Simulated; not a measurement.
**Nb₂N: a line through a two-coordinate scan**

One line of a two-coordinate grid on Nb₂N (P-3m1, No. 164; 3 atoms in the cell): amplitude of mode 6 (261 cm⁻¹) is varied, at equal normal strain along x and y = 1.33 %.

Method: DFT PBE, scalar-relativistic, plane waves, PAW.

15 further runs of the same task are left out: 15 set aside as unsound or not needed. Runs told in other sessions of the task aren't counted.

## (1) Starting point

Symmetry: P-3m1, No. 164, trigonal system. The conventional cell has a = 3.141 Å, b = 3.141 Å, c = 4.846 Å, α = 90.00°, β = 90.00°, γ = 120.00°. Nb (site symmetry 3m) has 3 N at 2.17 Å in its first shell of neighbours. N (site symmetry -3m) is surrounded by 6 Nb at 2.17 Å.

As a file:

```
Nb N
1.0
     3.14089    0.00000    0.00000
    -1.57044    2.72009    0.00000
     0.00000    0.00000    4.84552
Nb N
2 1
Direct
  0.66667 0.33333 0.25339
  0.33333 0.66667 0.74661
  0.00000 0.00000 0.50000
```

It goes back to an entry of the Materials Project, which need not be the stable form.

This cell was relaxed beforehand with the same method: volume 13.80 Å³/atom, gap on the mesh none (metal).

## (2) Plan of the line

The energy is mapped over a normal mode and a strain (zone-centre modes of the cell shown) (x along [1 0 0], y along [1 2 0], z along [0 0 1] of the conventional cell).

The axes are (1) amplitude of mode 6 (261 cm⁻¹), largest displacement in the unstrained cell: 7 values from −0.06 Å; (2) equal normal strain along x and y: 7 values from −4.00 %.

Nothing else is relaxed (the pattern is fixed in fractional coordinates). Energies count from the relaxed high-symmetry cell. Points are written as (first, second).

The modes come from a phonon run on the reference cell, made beforehand.

The patterns, per unit of each coordinate (Å):

```csv
atom,x1,y1,z1
Nb1,0.000,0.000,1.000
Nb2,0.000,0.000,-1.000
N3,0.000,0.000,0.000
```

## (3) The run at (−0.06 Å, 1.33 %)

The input, input.yaml:

```yaml
crystal:
  lattice:
    - [3.1826614042, 0.0, 0.0]
    - [-1.5913307021, 2.7562656277, 0.0]
    - [0.0, 0.0, 4.8455179369]
  atoms:
    - { symbol: Nb, position: [0.6666666667, 0.3333333333, 0.2410095238] }
    - { symbol: Nb, position: [0.3333333333, 0.6666666667, 0.7589904762] }
    - { symbol: "N", position: [0.0, 0.0, 0.5] }
basis:
  ecutwfc: 520.0
kpoints:
  mp_grid: { grid: [15, 15, 8] }
hamiltonian:
  xc: pbe
  pseudopotentials: { kind: paw, paw: { folder: soft_1 } }
scf:
  occupations: { method: gaussian, width: 0.15 }
output:
  forces: true
  stress: true
  eigenvalues: true
```

On the command line:

```
$ dft run input.yaml --threads 2 --pin off --max-ram 4096MiB --backend cpu --events-out ev --progress --plain --runs-dir out
```

What it wrote (excerpt; [...] marks lines left out):

```text
Warning: RAYON_NUM_THREADS=2 ignored (pool sized by the plan → 2); use --threads N
[...]
Pseudopotentials: kind: paw
Pseudopotential: Nb, paw, valence charge 13, recommended cutoff 420 eV (normal), <dir>
Pseudopotential: N, paw, valence charge 5, recommended cutoff 420 eV (normal), <dir>
Functional definition: PBE
[...]
Crystal: 3 atoms, lattice volume = 42.506 Å³
Basis set: ecut = 520 eV, 1129 PW (Γ), exchange–correlation on 48×48×80 points (8 copies of the dense FFT grid, shifted against one another)
Bands: 20, of which v1, the nominal top of the filled ones, is band 16 counted from 1 (15 counted from 0)
Symmetry: 12 space group operations
Space group: P-3m1 (ITA 164), of the structure as read, at distance tolerance 3.5e-5 Å
k-points: 192 of 1800
[...]
SCF iter   1: F=—  HF=-9492.253110 eV  |F-HF|=—  |Δ(HF+E_count)|=         —  Δρ=7.72e-2  dr2=4.25e0  ethr=3.10e-3  ⟨swp⟩=5.0  Hψ=15498  notcnv=0
[...]
SCF iter   8: F=-9490.957491 eV  HF=-9490.957491 eV  |F-HF|=1.46e-11  |Δ(HF+E_count)|=   4.74e-8  Δρ=1.85e-6  dr2=7.80e-10  ethr=1.41e-10  ⟨swp⟩=1.9  Hψ=12647  notcnv=0
[...]
SCF converged after 8 iterations
Free energy (F): -9490.957491 eV
[...]
E sigma→0 (E₀):  -9490.949952 eV
Entropy (-TS):   -0.015078 eV (-5.026 meV/atom)
Fermi energy:    17.641891 eV
[...]
--- Forces (eV/Å), atoms counted from 1 ---
  atom   1  Nb     0.00000000    -0.00000000     1.45316194
  atom   2  Nb    -0.00000000     0.00000000    -1.45316194
  atom   3  N      0.00000000     0.00000000     0.00000000
[...]
--- Stress (GPa, compression-positive) ---
      -10.576011       0.000000      -0.000000
        0.000000     -10.576011      -0.000000
       -0.000000      -0.000000      -4.547088
  P = ⅓ Tr σ = -8.5664 GPa (-85.664 kbar)
--- Band table (eV; the first three rows and the last of 192) ---
  k-point 0: bands = ["-37.9236", "-37.7599", "-14.4672", "-13.7312", "-13.7312", "-13.5824", "-13.5824", "-13.4261", "1.6092", "10.7155", "12.4003", "12.4003", "14.3340", "17.2914", "17.3470", "17.3470", "17.7225", "17.7225", "18.0094", "18.4647"]
[...]
```

It took 12 s on 2 threads of Arm Neoverse N1, shared host; peak memory 0.44 GiB.

On the map this point reads 130 meV.

## (4) Grid point (−0.04 Å, 1.33 %)

input.yaml, as its differences from that of step 3:

```diff
@@ -6,4 +6,4 @@
   atoms:
-    - { symbol: Nb, position: [0.6666666667, 0.3333333333, 0.2410095238] }
-    - { symbol: Nb, position: [0.3333333333, 0.6666666667, 0.7589904762] }
+    - { symbol: Nb, position: [0.6666666667, 0.3333333333, 0.2451370495] }
+    - { symbol: Nb, position: [0.3333333333, 0.6666666667, 0.7548629505] }
     - { symbol: "N", position: [0.0, 0.0, 0.5] }
```

On the command line:

```
$ dft run input.yaml --threads 2 --pin off --max-ram 4096MiB --backend cpu --events-out ev --progress --plain --runs-dir out
```

What it wrote (excerpt; [...] marks lines left out):

```text
Warning: RAYON_NUM_THREADS=2 ignored (pool sized by the plan → 2); use --threads N
[...]
[... 4 set-up lines as earlier in the session ...]
[...]
Crystal: 3 atoms, lattice volume = 42.506 Å³
Basis set: ecut = 520 eV, 1129 PW (Γ), exchange–correlation on 48×48×80 points (8 copies of the dense FFT grid, shifted against one another)
Bands: 20, of which v1, the nominal top of the filled ones, is band 16 counted from 1 (15 counted from 0)
[... 2 set-up lines as earlier in the session ...]
k-points: 192 of 1800
[...]
SCF iter   1: F=—  HF=-9492.263212 eV  |F-HF|=—  |Δ(HF+E_count)|=         —  Δρ=7.69e-2  dr2=4.13e0  ethr=3.10e-3  ⟨swp⟩=5.0  Hψ=15520  notcnv=0
[...]
SCF iter   8: F=-9491.008346 eV  HF=-9491.008346 eV  |F-HF|=2.02e-10  |Δ(HF+E_count)|=   5.06e-8  Δρ=2.04e-6  dr2=7.33e-10  ethr=1.44e-10  ⟨swp⟩=2.1  Hψ=12658  notcnv=0
[...]
SCF converged after 8 iterations
Free energy (F): -9491.008346 eV
[...]
E sigma→0 (E₀):  -9491.001334 eV
Entropy (-TS):   -0.014023 eV (-4.674 meV/atom)
Fermi energy:    17.637201 eV
[...]
--- Forces (eV/Å), atoms counted from 1 ---
  atom   1  Nb     0.00000000    -0.00000000     1.08611255
  atom   2  Nb    -0.00000000     0.00000000    -1.08611255
  atom   3  N      0.00000000     0.00000000     0.00000000
[...]
--- Stress (GPa, compression-positive) ---
       -9.620679       0.000000      -0.000000
        0.000000      -9.620679      -0.000000
       -0.000000      -0.000000      -4.866422
  P = ⅓ Tr σ = -8.0359 GPa (-80.359 kbar)
--- Band table (eV; the first three rows and the last of 192) ---
  k-point 0: bands = ["-37.9254", "-37.7642", "-14.4708", "-13.7361", "-13.7361", "-13.5920", "-13.5920", "-13.4289", "1.5499", "10.6312", "12.2367", "12.2367", "14.3380", "17.2890", "17.3903", "17.3903", "17.6451", "17.6451", "18.1133", "18.5776"]
[...]
```

Run time: 12 s. Hardware: 2 threads of Arm Neoverse N1, shared host; peak memory 0.44 GiB.

That is 79 meV from the zero.

## (5) Grid point (−0.02 Å, 1.33 %)

input.yaml, as its differences from that of step 4:

```diff
@@ -6,4 +6,4 @@
   atoms:
-    - { symbol: Nb, position: [0.6666666667, 0.3333333333, 0.2451370495] }
-    - { symbol: Nb, position: [0.3333333333, 0.6666666667, 0.7548629505] }
+    - { symbol: Nb, position: [0.6666666667, 0.3333333333, 0.2492645753] }
+    - { symbol: Nb, position: [0.3333333333, 0.6666666667, 0.7507354247] }
     - { symbol: "N", position: [0.0, 0.0, 0.5] }
```

On the command line:

```
$ dft run input.yaml --threads 2 --pin off --max-ram 4096MiB --backend cpu --events-out ev --progress --plain --runs-dir out
```

What it wrote (excerpt; [...] marks lines left out):

```text
[...]
SCF converged after 8 iterations
Free energy (F): -9491.043748 eV
[...]
E sigma→0 (E₀):  -9491.037056 eV
Entropy (-TS):   -0.013383 eV (-4.461 meV/atom)
Fermi energy:    17.621789 eV
[...]
--- Forces (eV/Å), atoms counted from 1 ---
  atom   1  Nb     0.00000000    -0.00000000     0.67754356
  atom   2  Nb    -0.00000000     0.00000000    -0.67754356
  atom   3  N      0.00000000    -0.00000000     0.00000000
[...]
--- Stress (GPa, compression-positive) ---
       -8.540009       0.000000      -0.000000
        0.000000      -8.540009      -0.000000
       -0.000000      -0.000000      -4.794079
  P = ⅓ Tr σ = -7.2914 GPa (-72.914 kbar)
--- Band table (eV; the first three rows and the last of 192) ---
  k-point 0: bands = ["-37.9304", "-37.7693", "-14.4798", "-13.7444", "-13.7444", "-13.6024", "-13.6024", "-13.4320", "1.4933", "10.5462", "12.0729", "12.0729", "14.3396", "17.3008", "17.3704", "17.3704", "17.6243", "17.6243", "18.2115", "18.6899"]
[...]
```

Run time: 12 s. Hardware: 2 threads of Arm Neoverse N1, shared host; peak memory 0.44 GiB.

On the map this point reads 44 meV.

## (6) Point (0.00 Å, 1.33 %)

input.yaml, as its differences from that of step 5:

```diff
@@ -6,4 +6,4 @@
   atoms:
-    - { symbol: Nb, position: [0.6666666667, 0.3333333333, 0.2492645753] }
-    - { symbol: Nb, position: [0.3333333333, 0.6666666667, 0.7507354247] }
+    - { symbol: Nb, position: [0.6666666667, 0.3333333333, 0.253392101] }
+    - { symbol: Nb, position: [0.3333333333, 0.6666666667, 0.746607899] }
     - { symbol: "N", position: [0.0, 0.0, 0.5] }
@@ -22 +22,5 @@
   eigenvalues: true
+  write_density: true
+  write_potential: true
+  elf: true
+  volumetric_format: npy
```

On the command line:

```
$ dft run input.yaml --threads 2 --pin off --max-ram 4096MiB --backend cpu --events-out ev --progress --plain --runs-dir out
```

What it wrote (excerpt; [...] marks lines left out):

```text
Warning: RAYON_NUM_THREADS=2 ignored (pool sized by the plan → 2); use --threads N
[...]
[... 4 set-up lines as earlier in the session ...]
[...]
Crystal: 3 atoms, lattice volume = 42.506 Å³
Basis set: ecut = 520 eV, 1129 PW (Γ), exchange–correlation on 48×48×80 points (8 copies of the dense FFT grid, shifted against one another)
Bands: 20, of which v1, the nominal top of the filled ones, is band 16 counted from 1 (15 counted from 0)
[... 2 set-up lines as earlier in the session ...]
k-points: 192 of 1800
[...]
SCF iter   1: F=—  HF=-9492.238902 eV  |F-HF|=—  |Δ(HF+E_count)|=         —  Δρ=7.64e-2  dr2=3.88e0  ethr=3.10e-3  ⟨swp⟩=5.0  Hψ=15487  notcnv=0
[...]
SCF iter   8: F=-9491.062381 eV  HF=-9491.062381 eV  |F-HF|=4.22e-10  |Δ(HF+E_count)|=   5.78e-8  Δρ=2.34e-6  dr2=8.23e-10  ethr=1.66e-10  ⟨swp⟩=5.4  Hψ=21604  notcnv=0
[...]
SCF converged after 8 iterations
Free energy (F): -9491.062381 eV
[...]
E sigma→0 (E₀):  -9491.055688 eV
Entropy (-TS):   -0.013385 eV (-4.462 meV/atom)
Fermi energy:    17.605244 eV
[...]
--- Forces (eV/Å), atoms counted from 1 ---
  atom   1  Nb     0.00000000    -0.00000000     0.25424745
  atom   2  Nb     0.00000000     0.00000000    -0.25424745
  atom   3  N      0.00000000     0.00000000     0.00000000
[...]
--- Stress (GPa, compression-positive) ---
       -7.249836       0.000000      -0.000000
        0.000000      -7.249836      -0.000000
       -0.000000      -0.000000      -4.451639
  P = ⅓ Tr σ = -6.3171 GPa (-63.171 kbar)
--- Band table (eV; the first three rows and the last of 192) ---
  k-point 0: bands = ["-37.9364", "-37.7729", "-14.4926", "-13.7539", "-13.7539", "-13.6116", "-13.6116", "-13.4336", "1.4378", "10.4597", "11.9081", "11.9081", "14.3383", "17.2887", "17.2887", "17.3281", "17.6611", "17.6611", "18.3025", "18.8029"]
[...]
```

It took 15 s on 2 threads of Arm Neoverse N1, shared host; peak memory 0.44 GiB.

Density in a lattice plane of the grid's cell (edges 3.18 and 4.85 Å, at 0.000 of the third edge), which holds N.

Ten even steps from '0' (0.13 e/Å³) to '9' (3.47 e/Å³):
```
0000000000000000
0000000000000000
0000000010000000
0000001111100000
0000001121100000
1000001111100000
2211000111000112
6542100000001245
9973100000001379
9984210000012489
9973100000001379
6542100000001245
2211000111000112
1000001111100000
0000001121100000
0000001111100000
0000000010000000
0000000000000000
0000000000000000
0000000000000000
```
Columns run along the first of these edges and rows up along the second, over one cell in 16 and 20 even steps from the bottom left corner. Atoms in the plane (fractional): N at (0.00, 0.50).

ELF in the same plane.

Ten even steps from ' ' (0.04) to '@' (0.80):
```
==========------::------========
--------::::::::::::::::::------
--::::::......::::::......::::::
::::........::--==--::........::
==--::......::======::......::--
####++--....::--==--::....--++##
@@@@%%**--....::::::....--**%%@@
@@@@@@@@**::..........::**@@@@@@
--++%%@@%%++::......::++%%@@%%++
  ::##@@@@**--::..::--**@@@@##::
--++%%@@%%++::......::++%%@@%%++
@@@@@@@@**::..........::**@@@@@@
@@@@%%**--....::::::....--**%%@@
####++--....::--==--::....--++##
==--::......::======::......::--
::::........::--==--::........::
--::::::......::::::......::::::
--------::::::::::::::::::------
==========------::------========
++++++++======------======++++++
```
Columns run along the first of these edges and rows up along the second, over one cell in 16 and 20 even steps from the bottom left corner. Atoms in the plane (fractional): N at (0.00, 0.50).

Both are smooth fields of the valence electrons: close to the nuclei they are not physical.

Outside the cores ELF peaks at 0.80 in the shell around N, 0.7 Å from N; 0.72 between the atoms, 1.8 Å from Nb.

That is 25 meV from the zero.

## (7) Point (0.02 Å, 1.33 %)

input.yaml, as its differences from that of step 6:

```diff
@@ -6,4 +6,4 @@
   atoms:
-    - { symbol: Nb, position: [0.6666666667, 0.3333333333, 0.253392101] }
-    - { symbol: Nb, position: [0.3333333333, 0.6666666667, 0.746607899] }
+    - { symbol: Nb, position: [0.6666666667, 0.3333333333, 0.2575196267] }
+    - { symbol: Nb, position: [0.3333333333, 0.6666666667, 0.7424803733] }
     - { symbol: "N", position: [0.0, 0.0, 0.5] }
```

On the command line:

```
$ dft run input.yaml --threads 2 --pin off --max-ram 4096MiB --backend cpu --events-out ev --progress --plain --runs-dir out
```

What it wrote (excerpt; [...] marks lines left out):

```text
[...]
SCF converged after 8 iterations
Free energy (F): -9491.064167 eV
[...]
E sigma→0 (E₀):  -9491.057532 eV
Entropy (-TS):   -0.013269 eV (-4.423 meV/atom)
Fermi energy:    17.593662 eV
[...]
--- Forces (eV/Å), atoms counted from 1 ---
  atom   1  Nb     0.00000000    -0.00000000    -0.16429284
  atom   2  Nb    -0.00000000     0.00000000     0.16429284
  atom   3  N      0.00000000     0.00000000     0.00000000
[...]
--- Stress (GPa, compression-positive) ---
       -5.708206       0.000000      -0.000000
        0.000000      -5.708206      -0.000000
       -0.000000      -0.000000      -3.912597
  P = ⅓ Tr σ = -5.1097 GPa (-51.097 kbar)
--- Band table (eV; the first three rows and the last of 192) ---
  k-point 0: bands = ["-37.9420", "-37.7735", "-14.5080", "-13.7633", "-13.7633", "-13.6182", "-13.6182", "-13.4325", "1.3824", "10.3714", "11.7418", "11.7418", "14.3337", "17.1831", "17.1831", "17.3716", "17.7195", "17.7195", "18.3857", "18.9174"]
[...]
```

It took 16 s on 2 threads of Arm Neoverse N1, shared host; peak memory 0.44 GiB.

Density in a lattice plane of the grid's cell (edges 3.18 and 4.85 Å, at 0.000 of the third edge), which holds N.

Ten even steps from ' ' (0.12 e/Å³) to '@' (3.47 e/Å³):
```
                                
                                
                ..              
            ..........          
            ....::....          
..          ..........          
::::....      ......      ....::
**++==::..              ..::==++
@@@@##--..              ..--##@@
@@@@%%==::..          ..::==%%@@
@@@@##--..              ..--##@@
**++==::..              ..::==++
::::....      ......      ....::
..          ..........          
            ....::....          
            ..........          
                ..              
                                
                                
                                
```
Columns run along the first of these edges and rows up along the second, over one cell in 16 and 20 even steps from the bottom left corner. Atoms in the plane (fractional): N at (0.00, 0.50).

ELF in the same plane.

Values, 12 rows by 8 columns:
```
0.36 0.34 0.28 0.22 0.20 0.22 0.28 0.34
0.26 0.22 0.15 0.20 0.26 0.20 0.15 0.22
0.37 0.25 0.13 0.27 0.41 0.27 0.13 0.25
0.75 0.63 0.23 0.18 0.29 0.18 0.23 0.63
0.59 0.77 0.59 0.19 0.17 0.19 0.59 0.77
0.04 0.63 0.73 0.29 0.20 0.29 0.73 0.63
0.59 0.77 0.59 0.19 0.17 0.19 0.59 0.77
0.75 0.63 0.23 0.18 0.29 0.18 0.23 0.63
0.37 0.25 0.13 0.27 0.41 0.27 0.13 0.25
0.26 0.22 0.15 0.20 0.26 0.20 0.15 0.22
0.36 0.34 0.28 0.22 0.20 0.22 0.28 0.34
0.42 0.43 0.42 0.37 0.34 0.37 0.42 0.43
```
Columns run along the first of these edges and rows up along the second, over one cell in 8 and 12 even steps from the bottom left corner. Atoms in the plane (fractional): N at (0.00, 0.50).

Both are smooth fields of the valence electrons: close to the nuclei they are not physical.

Maxima of ELF outside the ion cores: 0.80 in the shell around N, 0.7 Å from N; 0.72 between the atoms, 1.8 Å from Nb.

That is 24 meV from the zero.

## (8) The run at (0.04 Å, 1.33 %)

The input, input.yaml:

```yaml
crystal:
  lattice:
    - [3.1826614042, 0.0, 0.0]
    - [-1.5913307021, 2.7562656277, 0.0]
    - [0.0, 0.0, 4.8455179369]
  atoms:
    - { symbol: Nb, position: [0.6666666667, 0.3333333333, 0.2616471525] }
    - { symbol: Nb, position: [0.3333333333, 0.6666666667, 0.7383528475] }
    - { symbol: "N", position: [0.0, 0.0, 0.5] }
basis:
  ecutwfc: 520.0
kpoints:
  mp_grid: { grid: [15, 15, 8] }
hamiltonian:
  xc: pbe
  pseudopotentials: { kind: paw, paw: { folder: soft_1 } }
scf:
  occupations: { method: gaussian, width: 0.15 }
output:
  forces: true
  stress: true
  eigenvalues: true
```

On the command line:

```
$ dft run input.yaml --threads 2 --pin off --max-ram 4096MiB --backend cpu --events-out ev --progress --plain --runs-dir out
```

What it wrote (excerpt; [...] marks lines left out):

```text
[...]
SCF converged after 8 iterations
Free energy (F): -9491.049049 eV
[...]
E sigma→0 (E₀):  -9491.043030 eV
Entropy (-TS):   -0.012039 eV (-4.013 meV/atom)
Fermi energy:    17.582937 eV
[...]
--- Forces (eV/Å), atoms counted from 1 ---
  atom   1  Nb    -0.00000000    -0.00000000    -0.59715500
  atom   2  Nb     0.00000000     0.00000000     0.59715500
  atom   3  N      0.00000000     0.00000000     0.00000000
[...]
--- Stress (GPa, compression-positive) ---
       -3.949127       0.000000      -0.000000
        0.000000      -3.949127      -0.000000
       -0.000000      -0.000000      -3.126703
  P = ⅓ Tr σ = -3.6750 GPa (-36.750 kbar)
--- Band table (eV; the first three rows and the last of 192) ---
  k-point 0: bands = ["-37.9479", "-37.7719", "-14.5261", "-13.7735", "-13.7735", "-13.6230", "-13.6230", "-13.4290", "1.3275", "10.2817", "11.5745", "11.5745", "14.3268", "17.0681", "17.0681", "17.4311", "17.7843", "17.7843", "18.4609", "19.0339"]
[...]
```

Run time: 12 s. Hardware: 2 threads of Arm Neoverse N1, shared host; peak memory 0.44 GiB.

Energy on the map's scale: 39 meV.

## (9) What came out

```
amplitude of mode 6 (261 cm⁻¹), largest displacement in the unstrained cell (Å)  step  energy (meV)  slope (meV per Å)  pressure (GPa)  largest force on an atom (eV/Å)
                                                                          −0.06     3           130              −2906            −8.6                             1.45
                                                                          −0.04     4            79              −2172            −8.0                             1.09
                                                                          −0.02     5            44              −1355            −7.3                             0.68
                                                                           0.00     6            25               −508            −6.3                             0.25
                                                                           0.02     7            24                329            −5.1                             0.16
                                                                           0.04     8            39               1194            −3.7                             0.60
                                                                           0.06     –            72               2132            −2.0                             1.07
```

Energies count from the relaxed high-symmetry cell. Rows without a step come from runs not printed here or follow by symmetry. Slopes come from the forces (and the stress, where the cell changes), not from differences of energies.

What this shows: The lowest point computed on the line is at 0.02 Å, 24 meV from the zero. A fit to energies and slopes at the lowest point and its two neighbours puts the minimum at 0.012 Å, with a curvature of about 42000 meV per Å². The highest point computed, at −0.06 Å, lies 107 meV above the lowest. This is one cut through a surface in two coordinates; the map's lowest point lies off it. Spin polarisation is off in the runs that give these values; a magnetic solution could lie lower.
